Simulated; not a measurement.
PdS: reading a single point

```
Pd S
1.0
     6.38194    0.00000    0.00000
     0.00000    6.38194    0.00000
     0.00000    0.00000    6.58044
Pd S
8 8
Cartesian
  0.0000 0.0000 1.6451
  0.0000 0.0000 4.9353
  0.0000 3.1910 0.0000
  3.1910 0.0000 3.2902
  3.0314 1.5955 0.0000
  4.7865 3.0314 3.2902
  3.3505 4.7865 0.0000
  1.5955 3.3505 3.2902
  1.2764 2.0422 1.4477
  4.3397 1.2764 4.7379
  5.1056 4.3397 1.4477
  2.0422 5.1056 4.7379
  5.1056 4.3397 5.1327
  2.0422 5.1056 1.8425
  1.2764 2.0422 5.1327
  4.3397 1.2764 1.8425
```

Single point with PBEsol, no spin polarisation. Cutoff 420 eV, PAW datasets, 6×6×5 Γ-centred k mesh, fermi-dirac filling (width 0.0807 eV).

- Stress: The pressure is 3.0 GPa (compression positive), so with the atoms held at these fractions the cell would first expand; the forces are large, so a full relaxation may end otherwise. The principal stresses 1.3, 1.3, 6.6 GPa differ, so its shape would change too.
- Electronic structure: Counting bands on this mesh leaves a gap of 0.16 eV, but it is narrow, so a finer mesh and a narrower smearing would have to settle it.
- Formation energy: -0.39 eV an atom against the elements' usual phases (free molecules for gases, crystals otherwise, with no correction for O₂ or N₂), so it is bound against them; other compounds may still compete. Relaxing would lower it.
- Charges: Bader charges in e: Pd +0.30, S -0.30. In the mean Pd gives up most and S takes most.

Origin: a database entry at a rescaled volume. Caveats: atoms or cell far from equilibrium; the gap is not wide against the smearing.

The run behind this (16 atoms in its input) took 3.5 min of wall time on one thread (processor not recorded). The program was a development build.
